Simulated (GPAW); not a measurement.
# ScB2 in GPAW: convergence with convergence criteria

Input of the first run (convergence criteria density=0.001 energy=0.01 eigenstates=0.0001); the others differ in this setting and in those tied to it:

File run.py:

```python
from ase import Atoms
from ase.dft.bandgap import bandgap
from ase.io import write
from ase.units import GPa
from gpaw import GPAW, PW

atoms = Atoms(['Sc', 'B', 'B'],
              cell=[[3.15, 0.0, 0.0],
                    [-1.575, 2.7279800219, 0.0],
                    [0.0, 0.0, 3.52]],
              scaled_positions=[[0.0, 0.0, 0.0],
                                [0.6666666667, 0.3333333333, 0.5],
                                [0.3333333333, 0.6666666667, 0.5]],
              pbc=True)

calc = GPAW(mode=PW(800),
            xc='PBE',
            kpts={'size': (6, 6, 5), 'gamma': True},
            occupations={'name': 'fermi-dirac', 'width': 0.05},
            nbands=20,
            convergence={'density': 0.001, 'energy': 0.01, 'eigenstates': 0.0001},
            maxiter=100,
            txt='gpaw.txt')
atoms.calc = calc
energy = atoms.get_potential_energy()
forces = atoms.get_forces()
stress = atoms.get_stress()
calc.write('gs.gpw')
write('result.traj', atoms)
print(f'Energy: {energy:.6f} eV')
print('Forces (eV/A):')
print(forces.round(4))
print('Stress (GPa):', (stress / GPa).round(3))
print('Fermi level:', round(calc.get_fermi_level(), 4), 'eV')
print(f'Gap: {bandgap(calc)[0]:.4f} eV, direct: {bandgap(calc, direct=True)[0]:.4f} eV')
```

Potentials or basis: GPAW PAW data sets (gpaw-data 1.2.1), pw.

Run with:

```console
$ OMP_NUM_THREADS=1 python run.py
```

Hardware: 1 thread of Arm Neoverse V1, with other jobs on the host.

```csv
convergence criteria,"energy less the tightest run, at zero smearing (meV/atom)",SCF cycles,CPU time (s),peak memory (GiB)
density=0.001 energy=0.01 eigenstates=0.0001,0.00,7,11,0.16
default,0.00,9,14,0.16
density=1e-05 energy=1e-05,0.00,10,14,0.16
density=1e-05 forces=0.0001,0.00,11,15,0.16
density=1e-06 energy=1e-06 eigenstates=1e-10,0.00,10,16,0.16
```

Against the tightest run, the energy stays within 1 meV/atom from density=0.001 energy=0.01 eigenstates=0.0001 on. The tightest run that finished is the yardstick and may itself not be fully converged.

Caveat, for the tightest run too: the k mesh is coarse (spacing up to 0.38 Å⁻¹), so the values aren't converged.
